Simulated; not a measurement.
# FePt3: convergence and cost

One table from this session's results is given with a row withheld; the runs are named, their logs left out.

Computed with an electronic-structure code (DFT PBE, scalar-relativistic, plane waves, PAW, unless a step's input says otherwise).

## Starting point

It takes space group Pm-3m (No. 221, cubic). Conventional cell: a = 3.864 Å, b = 3.864 Å, c = 3.864 Å, α = 90.00°, β = 90.00°, γ = 90.00°. Fe (site symmetry m-3m) has 12 Pt at 2.73 Å as nearest neighbours. Pt (site symmetry 4/mmm) has 4 Fe at 2.73 Å and 8 Pt at 2.73 Å as nearest neighbours.

As a file:

```
Fe Pt
1.0
     3.86400    0.00000    0.00000
     0.00000    3.86400    0.00000
     0.00000    0.00000    3.86400
Fe Pt
1 3
Cartesian
  0.0000 0.0000 0.0000
  0.0000 1.9320 1.9320
  1.9320 0.0000 1.9320
  1.9320 1.9320 0.0000
```

The structure comes from the Crystallography Open Database; it is used as listed.

Set-up of the first run:

The input, input.yaml:

```yaml
crystal:
  lattice:
    - [3.864, 0.0, 0.0]
    - [0.0, 3.864, 0.0]
    - [0.0, 0.0, 3.864]
  atoms:
    - { symbol: Fe, position: [0.0, 0.0, 0.0], spin: 4.0 }
    - { symbol: Pt, position: [0.0, 0.5, 0.5] }
    - { symbol: Pt, position: [0.5, 0.0, 0.5] }
    - { symbol: Pt, position: [0.5, 0.5, 0.0] }
basis:
  ecutwfc: 420
kpoints:
  mp_grid: { grid: [6, 6, 6] }
hamiltonian:
  xc: pbe
scf:
  occupations: { method: gaussian, width: 0.1 }
output:
  forces: true
  stress: true
  eigenvalues: true
  populations: true
magnetization:
  spin_polarized: true
```

On the command line:

```sh
$ dft run input.yaml --threads 1 --pin off --max-ram 2560MiB --backend cpu --events-out ev --progress --plain --runs-dir out
```

Among the steps run: A first look at the start; Base run on a denser mesh; Plane-wave cutoff set to 150 eV; Plane-wave cutoff set to 200 eV; Plane-wave cutoff: 250 eV; Plane-wave cutoff set to 300 eV; Plane-wave cutoff set to 350 eV; Plane-wave cutoff: 380 eV; Plane-wave cutoff: 460 eV; Plane-wave cutoff: 520 eV; Plane-wave cutoff set to 600 eV; Plane-wave cutoff: 700 eV; Plane-wave cutoff set to 850 eV.

One of the session's tables, all rows but one given; the rest of the session is left out.

It belongs to the step «The sweep of the plane-wave cutoff side by side». 

```
cutoff (eV)  ΔE (meV/atom)  pressure (GPa)  cell moment (μB)
        150          58439         -133.47              1.41
        200          12031            9.36              4.42
        250           1746           18.82              4.31
        300            188            9.03              4.37
        350           14.3            9.20              4.37
        380           4.47            9.22              4.37
        420           2.83            9.20              4.37
        460              ?               ?                 ?
        520           0.55            9.18              4.37
        600           0.27            9.18              4.37
        700           0.11            9.18              4.37
        850           0.00            9.18              4.37
```

Q: Estimate the row for cutoff (eV) = 460 from the others.

Worked estimate for «ΔE (meV/atom)». A straight line through the neighbours (420, 2.83) and (520, 0.55) gives 2.83 + (0.55 − 2.83) × (460 − 420) / (520 − 420) = 1.92; a parabola fitted to 4 rows on both sides gives 1.66.

As computed: ΔE (meV/atom): 1.63; pressure (GPa): 9.19; cell moment (μB): 4.37. In «ΔE (meV/atom)» the line misses by +0.29 and the parabola by +0.03.

Limits of these values: Warnings in the runs' records: cutoff below recommended.

Cost: 13 of the runs behind this (PBE single point; inputs of 4 atoms) took 8 to 36 s of wall time each (median 15 s), on one thread of AMD EPYC 9R45 (Zen 5) or Arm Neoverse V2. The hosts were shared, so the times are rough. The program was a development build.
